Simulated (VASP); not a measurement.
Write the native input for VASP 6.6.1 that does the following.

```
Task                   : relaxation of cell and atoms
Functional             : PBEsol
Potentials or basis    : VASP PAW PBE potentials, release 64 (Ga_d, As)
Cutoff                 : 600 eV
k mesh                 : 12 × 12 × 5
Occupations            : gaussian, width 0.03 eV
Spin                   : no spin polarisation
Further INCAR settings : ALGO = Normal; EDIFF = 1e-06; IBRION = 2; EDIFFG = -0.01; NSW = 90; ISIF = 3
```

The structure of GaAs lies in POSCAR:

```
GaAs
1.0
    3.9935904400      0.0000000000      0.0000000000
   -1.9967952200      3.4585507800      0.0000000000
    0.0000000000      0.0000000000      6.5861091900
Ga As
2 2
Direct
    0.3333333300      0.6666666700      0.9999841000
    0.6666666700      0.3333333300      0.4999841000
    0.3333333300      0.6666666700      0.3740159000
    0.6666666700      0.3333333300      0.8740159000
```

Measurements of this composition are mostly on another form, of space group No. 216.

The input as run:

INCAR

```
SYSTEM = GaAs
ALGO = Normal
EDIFF = 1E-6
EDIFFG = -0.01
ENCUT = 600
GGA = PS
IBRION = 2
ISIF = 3
ISMEAR = 0
LASPH = .True.
LCHARG = .False.
LREAL = .False.
LWAVE = .False.
NELM = 80
NSW = 90
PREC = Accurate
SIGMA = 0.03
```

KPOINTS

```
k-points
0
Gamma
  12 12 5
  0 0 0
```

Potentials or basis: VASP PAW PBE potentials, release 64 (Ga_d, As).

Command:

```bash
$ cat potpaw_PBE.64/Ga_d/POTCAR potpaw_PBE.64/As/POTCAR > POTCAR
$ mpirun -np 1 vasp_std > vasp.out
```

It gave:

```yaml
Relaxed_volume: 22.68 Å³/atom
Relaxed_cell: a = 3.990 Å, b = 3.990 Å, c = 6.578 Å, α = 90.00°, β = 90.00°, γ = 120.00°
Space_group_after_relaxing_to_0.05_Å: P6_3mc (No. 186)
Energy_gained_by_relaxing: 0.0 meV/atom
Ionic_steps: 4
Pressure_after_relaxing: 0.1 GPa
Band_gap_on_the_k_mesh: 0.43 eV, direct
```

Caveat: the PAW data sets were made with another functional, which shifts forces and pressure a little; an odd mesh through Γ misses points on the zone boundary, where band edges often lie.

It took 4.1 min on 1 thread of Intel(R) Xeon(R) Platinum 8259CL CPU @ 2.50GHz (Skylake/Cascade Lake) (shared host), peak memory 0.32 GiB.
